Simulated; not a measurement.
**BaTiO3: ideal shear of a crystal plane**

Computed with DFT PBE, scalar-relativistic, plane waves, PAW. Settings: plane waves to 420 eV, k-mesh 7×7×3 (Γ-centred), Gaussian smearing 0.05 eV. Spin–orbit coupling is left out, which matters for the heavy elements here. No spin polarisation. Energies are free energies at this smearing, counted from the undisturbed cell; pressure is positive in compression.

Zero of the scan (relaxed at this level; it needn't be the usual structure):

```
CELL_PARAMETERS angstrom
0.00000 -4.01923 0.00000
0.00000 0.00000 -4.01928
12.05770 0.00000 0.00000
ATOMIC_POSITIONS crystal
Ba 0.00000 0.00000 0.91665
Ba 0.00000 0.00000 0.24998
Ba 0.00000 0.00000 0.58332
Ti 0.50000 0.50000 0.08332
Ti 0.50000 0.50000 0.41665
Ti 0.50000 0.50000 0.74998
O 0.50000 0.00000 0.08332
O 0.50000 0.00000 0.41665
O 0.50000 0.00000 0.74998
O 0.00000 0.50000 0.08332
O 0.00000 0.50000 0.41665
O 0.00000 0.50000 0.74998
O 0.50000 0.50000 0.24998
O 0.50000 0.50000 0.58332
O 0.50000 0.50000 0.91665
```

The cut lies on the cell's a–b face, a (1 0 0) plane (indices in the standard cell, whose axes needn't be the Cartesian ones shown) of area 16.15 Å², between layers 2.01 Å apart. Vector c is tilted by f times 1·a + 0·b (length 4.019 Å) with the atoms' Cartesian places fixed: one unrelaxed fault a cell. The traction is dγ/du, the slope of γ against the slip u in Å. Some rows repeat others by symmetry and weren't run.

```
     f  γ (mJ/m²) traction (GPa)
0.0000          0             0.0
0.1000        433            21.6
0.2000       1721            41.8
0.3000       3668            52.5
0.4000       5644            41.0
0.5000       6540             0.0
0.6000       5644           -41.0
0.7000       3668           -52.5
0.8000       1721           -41.8
0.9000        433           -21.6
```

Q: Read off the first barrier and the stress needed to climb it, and compare with Frenkel's sinusoid.

A: The first sampled maximum lies at f = 0.500, a slip of 2.01 Å, with γ ≈ 6540 mJ/m², which stands in for the unstable fault energy γ_us, and the steepest sampled slope before it is 52.5 GPa. A sinusoid γ = γ_us sin²(πu/λ) with its maximum there has λ = 4.02 Å and a largest slope πγ_us/λ = 51.1 GPa (1 mJ/m² per Å = 0.01 GPa).

Q: Is there a metastable fault on this line?

A: Apart from points where γ returns to about zero, no local minimum shows among the samples, so at this sampling the line offers no fault for a dislocation to split on; a fault can still lie off the line.

The cut is rigid; relaxing the faces lowers these energies and usually the stresses.

The gap closes along the scan, which can put kinks into the curve.

Cost: 6 runs of about 5.9 core-minutes in all, on Arm Neoverse V2 (shared hosts).